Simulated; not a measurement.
## A series in volume per atom on Re

Results calculated with an electronic-structure code, not measured. Density functional energy, stress (positive in compression), forces and moments (in spheres) of a cell at fixed atoms, energy at zero smearing over the elements' standard crystals or gases in the same functional; plane waves with PAW datasets, Gamma-centred k mesh.

Cell of the first row (space group Fm-3m, No. 225):
```
CELL_PARAMETERS angstrom
0.00000 1.90410 1.90410
1.90410 0.00000 1.90410
1.90410 1.90410 0.00000
ATOMIC_POSITIONS crystal
Re 0.00000 0.00000 0.00000
```

Settings of every row: functional PBE; dispersion none; spin none; wave cutoff 420 eV; k mesh 10x10x10; occupations gaussian; smearing width 0.15 eV.

Limits: coarse k mesh; no spin-orbit coupling, which can matter with elements this heavy.

| row | volume per atom (Å³) | pressure (GPa) | energy over elements (eV/atom) |
| --- | --- | --- | --- |
| 1 | 13.806 | 36.36 | 0.1797 |
| 2 | 14.526 | 12.47 | 0.0725 |
| 3 | 14.767 | 5.8 | 0.0589 |
| 4 | 15.007 | -0.27 | 0.0549 |
| 5 | 15.487 | -10.93 | 0.0723 |
| 6 | 16.207 | ? | ? |

Question: what pressure and energy over elements should row 6 give?

Worked fit of pressure. Take u = (V_r/V)^(2/3) − 1 with V_r = 14.767 Å³ an atom, which is twice the finite (Eulerian) strain; such expansions in the strain, on which the Birch-Murnaghan equation of state is built, carry the rest volume and the bulk modulus. The shown rows have u = 0.04588, 0.01103, 0, -0.01069, -0.03124. Least squares give pressure = 5.798 + 588.17 × u + 1697.1 × u² GPa; a straight line predicts inner rows, each left out in turn, worse (root mean square 1.2 against 0.031 GPa). The rows lie off it by 0.00, -0.02, 0.00, 0.03, -0.01. The pressure vanishes at u = -0.0102, or V = 14.99 Å³ an atom, and there the bulk modulus at fixed shape and fractions is B = −V dP/dV = (2/3)(1 + u) dP/du = 365 GPa. The withheld row has u = -0.06015, so the fit gives 5.798 + 588.17 × (-0.06015) + 1697.1 × (-0.06015)² = -23.44 GPa.

The calculation gave -23.71 GPa. The fit lies 0.27 GPa (1.1 % of the value, 0.45 % of the column's range) above it; its largest miss of a shown row is 0.03 GPa. This row lies beyond the range of the fit.

Worked fit of energy over elements. Take u = (V_r/V)^(2/3) − 1 with V_r = 14.767 Å³ an atom, which is twice the finite (Eulerian) strain; such expansions in the strain, on which the Birch-Murnaghan equation of state is built, carry the rest volume and the bulk modulus. The shown rows have u = 0.04588, 0.01103, 0, -0.01069, -0.03124. Least squares give energy over elements = 0.05887 + 0.8098 × u + 39.738 × u² eV/atom; a straight line predicts inner rows, each left out in turn, worse (root mean square 0.028 against 0.00018 eV/atom). The rows lie off it by 0.0000, -0.0001, 0.0000, 0.0001, -0.0001. The withheld row has u = -0.06015, so the fit gives 0.05887 + 0.8098 × (-0.06015) + 39.738 × (-0.06015)² = 0.1539 eV/atom.

The calculation gave 0.1516 eV/atom. The fit lies 0.0023 eV/atom (1.5 % of the value, 1.8 % of the column's range) above it; its largest miss of a shown row is 0.0001 eV/atom. This row lies beyond the range of the fit.

Time and hardware: 6 timed runs behind this (PBE single point) took 0.4 to 0.77 s of wall time each (median 0.41 s), on one thread of AMD EPYC 9R45 (Zen 5). Launch command: `dft run input.yaml --threads 1 --pin off --max-ram 2048MiB --backend cpu --events-out ev --progress --plain --runs-dir out`. The hosts were shared, so the times are rough. The program was a development build.
